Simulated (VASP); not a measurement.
Write the native input for VASP 6.6.1 that does the following.

* Task: relaxation of cell and atoms
* Functional: LDA
* Potentials or basis: VASP PAW LDA potentials, release 64 (Sr_sv, Al)
* Cutoff: 600 eV
* k mesh: 7 × 7 × 7
* Occupations: fermi-dirac, width 0.05 eV
* Spin: no spin polarisation
* Target pressure: 30 GPa
* Further INCAR settings: ALGO = Normal; EDIFF = 1e-07; IBRION = 2; EDIFFG = -0.005; NSW = 40; ISIF = 3
* Target pressure: 30 GPa

The structure of SrAl4 (Strontium Aluminide) lies in POSCAR:

```
SrAl4
1.0
   -2.2212000000      2.2212000000      5.5418000000
    2.2212000000     -2.2212000000      5.5418000000
    2.2212000000      2.2212000000     -5.5418000000
Sr Al
1 4
Direct
    0.0000000000      0.0000000000      0.0000000000
    0.6042820000      0.6042820000      0.0000000000
    0.3957180000      0.3957180000      0.0000000000
    0.2500000000      0.7500000000      0.5000000000
    0.7500000000      0.2500000000      0.5000000000
```

One way to write it, as run:

INCAR

```
PREC = Accurate
ENCUT = 600
EDIFF = 1E-7
ISMEAR = -1
SIGMA = 0.05
LREAL = False
LASPH = True
NELM = 100
ALGO = Normal
ISIF = 3
LWAVE = False
LCHARG = False
IBRION = 2
NSW = 40
EDIFFG = -0.005
PSTRESS = 300
```

KPOINTS

```
regular mesh
0
Gamma
  7 7 7
```

Potentials or basis: VASP PAW LDA potentials, release 64 (Sr_sv, Al).

Launch:

```console
$ cat potpaw_LDA.64/Sr_sv/POTCAR potpaw_LDA.64/Al/POTCAR > POTCAR
$ mpirun -np 1 vasp_std > vasp.out
```

Results of the run:

- Relaxed volume: 15.92 Å³/atom
- Relaxed cell: a = 5.946 Å, b = 5.946 Å, c = 5.946 Å, α = 141.86°, β = 141.86°, γ = 55.04°
- Space group after relaxing (to 0.05 Å): I4/mmm (No. 139)
- Energy change on relaxing (the enthalpy is what falls): +318.8 meV/atom
- Ionic steps: 16
- Pressure after relaxing: 30.0 GPa
- Band gap on the k mesh: none (metal or under the smearing width)

Caveat: the cell is relaxed towards a set pressure, so the enthalpy falls and the energy may rise; the volume moved by over 15 % at a fixed basis, so the end points are rough.

It took 19 min on 1 thread of Intel(R) Xeon(R) Platinum 8488C (Sapphire Rapids), on a shared host, peak memory 0.4 GiB.
